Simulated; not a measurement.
A (001) slab of SrAl4 (I4/mmm (No. 139)), 8 planes, outer planes Al (top) and Al (bottom), with 10 atoms (Sr2Al8) in a surface cell of A = 19.882 Å², as cut from the bulk:

```xyz
10
Lattice="4.4589 0.0000 0.0000 0.0000 4.4589 0.0000 0.0000 0.0000 24.7517" Properties=species:S:1:pos:R:3 pbc="T T T"
Al    2.2294    0.0000    7.5000
Al    0.0000    2.2294    7.5000
Al    0.0000    0.0000    9.0059
Sr    2.2294    2.2294   10.3144
Al    0.0000    0.0000   11.6229
Al    0.0000    2.2294   13.1288
Al    2.2294    0.0000   13.1288
Al    2.2294    2.2294   14.6347
Sr    0.0000    0.0000   15.9432
Al    2.2294    2.2294   17.2517
```

Level of theory: DFT PBE, scalar-relativistic, plane waves, PAW. Settings: cutoff 420 eV, Γ-centred mesh 8×8×1 on the computed 10-atom cell, Gaussian smearing of 0.10 eV; no spin polarisation. A dipole correction removes the field between periodic images along c.

Against the same 10 atoms in the bulk, the slab as cut lies 3.600 eV higher and the relaxed slab 3.540 eV higher.

(1) Work out the surface energy before and after relaxation.

(2) What is the ideal work of this cut, per area?

Answers

(1) The slab has two faces, so γ = (E_slab − N·E_bulk)/(2A), the mean of both. As cut: 3.600/(2 × 19.882) = 0.0905 eV/Å², and 1 eV/Å² = 16.02 J/m², so γ = 1.45 J/m². Relaxed: 3.540/(2 × 19.882) = 0.0890 eV/Å² = 1.43 J/m². Relaxation recovers 1.7 % of the cost of cutting.

(2) Griffith's ideal work is 2γ: 2.90 J/m² if the new faces stay rigid, 2.85 J/m² if they relax. Other cuts parallel to this plane can cost less. One thickness was run, 8 planes, so γ can still shift with it.

Wall time of the runs, where recorded: PBE single point (2 runs, 5 to 10 atoms), 11 to 24 s each on one thread (processor not recorded); PBE cell relaxation (5 atoms), 37 s on one thread of Intel Xeon 6975P-C (Granite Rapids); PBE relaxation (10 atoms), 2 min on one thread (processor not recorded). This isn't a like-for-like benchmark. Some hosts were shared, so the times are rough. The program was a development build.
